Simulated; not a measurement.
Runs of the program on ZrS. Symmetry: Fm-3m, No. 225, cubic system. Conventional cell: a = 5.250 Å, b = 5.250 Å, c = 5.250 Å, α = 90.00°, β = 90.00°, γ = 90.00°. Zr (site symmetry m-3m) is surrounded by 6 S at 2.62 Å. Around S (site symmetry m-3m) lie 6 Zr at 2.62 Å.

```csv
level,cutoff (eV),gap on the mesh (eV),pressure (GPa),relaxed volume (Å³/atom)
BLYP+D3(BJ),420,none,0.0,17.37
PBE,420,none,0.0,(a)
BLYP,420,none,0.0,18.88
revPBE,420,none,0.0,(b)
RPBE,420,none,0.0,18.21
r2SCAN,500,none,0.0,17.83
BLYP+D4,420,none,0.0,18.00
```

Alike in all rows: task relaxation of cell and atoms; potentials or basis built-in PAW; no spin polarisation; cell relaxed; k mesh 9 × 9 × 9; smearing fermi-dirac 0.05 eV.

Problem. Fill in the values left out.

Solution. (a) 17.86; (b) 18.11.

Caveats: the plane-wave basis is chosen anew once the cell has moved, so the energies of steps on either side of that aren't comparable; the PAW data sets come from PBE, with cores solved anew for the run's functional, which leaves a small shift of forces and pressure (some runs); pairwise dispersion overbinds metals, which lowers pressure and volume (some runs).

A k mesh can miss the band edges, and the runs leave out spin-orbit coupling on Zr.

A gap of «none» marks a metal or a gap under the smearing width.

Time and hardware: 7 timed runs behind this (inputs of 2 atoms) took 3.6 to 9 s of wall time each (median 4.4 s), on 2 threads of Arm Neoverse V1. For example: PBE cell relaxation, 3.6 s; BLYP+D4 cell relaxation, 4 s; RPBE cell relaxation, 4.5 s; r2SCAN cell relaxation, 9 s. Each time covers all that its run computed. The hosts were shared, and the program was a development build.
